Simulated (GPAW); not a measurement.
TiSi:

```xyz
2
Lattice="3.7989 0.0000 0.0000 0.0000 1.8067 2.1395 0.0000 -1.8067 2.1395" Properties=species:S:1:pos:R:3 pbc="T T T"
Ti    0.0000    0.0000    0.1919
Si    1.8995    0.0000    2.3819
```

The cell comes from a database or a generator and needn't be the stable form of this composition.

* Program: GPAW 26.7.0
* Task: relaxation of cell and atoms
* Functional: PBEsol
* Potentials or basis: PAW data sets generated in the run's folder for this functional
* Cutoff: 600 eV
* Basis: pw
* k mesh: 6 × 8 × 8
* Occupations: fermi-dirac, width 0.05 eV
* Spin: no spin polarisation

At the start: pressure -4.1 GPa; volume 14.68 Å³/atom.

Task: How do energy, volume and symmetry change on relaxing?

Result: Over 11 steps the energy falls by 12.7 meV/atom and the volume is 14.13 Å³/atom (-3.8 %); space group Cmmm (No. 65, to 0.05 Å).

The path:
| step | energy change (eV) | largest force (eV/Å) | pressure (GPa) | volume (Å³) |
| --- | --- | --- | --- | --- |
| 1 | 0.0000 | 0.0329 | -4.09 | 29.37 |
| 2 | -0.0054 | 0.0341 | -3.07 | 29.13 |
| 3 | -0.0136 | 0.0388 | 0.71 | 28.31 |
| 4 | -0.0149 | 0.0399 | 0.86 | 28.26 |
| 5 | -0.0234 | 0.0383 | 1.09 | 28.04 |
| 6 | -0.0246 | 0.0348 | 0.31 | 28.17 |
| 7 | -0.0250 | 0.0318 | -0.02 | 28.23 |
| 8 | -0.0251 | 0.0295 | -0.09 | 28.25 |
| 9 | -0.0254 | 0.0162 | -0.27 | 28.28 |
| 10 | -0.0254 | 0.0053 | -0.23 | 28.28 |
| 11 | -0.0254 | 0.0004 | -0.08 | 28.25 |

Final structure:
```
CELL_PARAMETERS angstrom
3.81000 0.00000 0.00000
0.00000 1.82225 2.03465
0.00000 -1.82225 2.03465
ATOMIC_POSITIONS crystal
Ti 0.00000 0.05078 0.05078
Si 0.50000 0.55072 0.55072
```

Caveat: the real-space grid changes only in steps as the cell moves.

The PBEsol cell relaxation behind this (2 atoms in its input) took 4.2 min (wall time) on one thread of Arm Neoverse V1. The host was shared, so the time is rough.
